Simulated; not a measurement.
# C: the effect of functional

Slab: C, a slab with vacuum.

```
C
1.0
     2.40609    0.00000    0.00000
    -1.20304    2.08373    0.00000
     0.00000    0.00000   23.64129
C
4
Direct
  0.66667 0.33333 0.57048
  0.33333 0.66667 0.42952
  0.00000 0.00000 0.42953
  0.00000 0.00000 0.57047
```

The cell isn't the ideal one: volume scaled by 0.94.

Alike in all runs:

| Quantity | Value |
| --- | --- |
| Program | unnamed code |
| Task | single point |
| Potentials or basis | all-electron LAPW, scalar-relativistic |
| Basis error allowed | 0.002 eV/atom |
| k mesh | 12 × 12 × 2 |
| Occupations | fermi-dirac, width 0.05 eV |
| Spin | no spin polarisation |

```tsv
functional	cutoff	largest force (eV/Å)
LDA	506 eV (chosen from the basis error)	?
PBEsol	502 eV (chosen from the basis error)	0.03
r2SCAN	502 eV (chosen from the basis error)	0.03
```

Task: What does the run with functional LDA give?

Result: Largest force 0.02 eV/Å.

Time and hardware: 3 timed runs behind this (inputs of 4 atoms) took 16 to 28 s of wall time each, on 2 threads of Intel Xeon Platinum 8375C (Ice Lake). The hosts were shared with other jobs. The program was a development build.
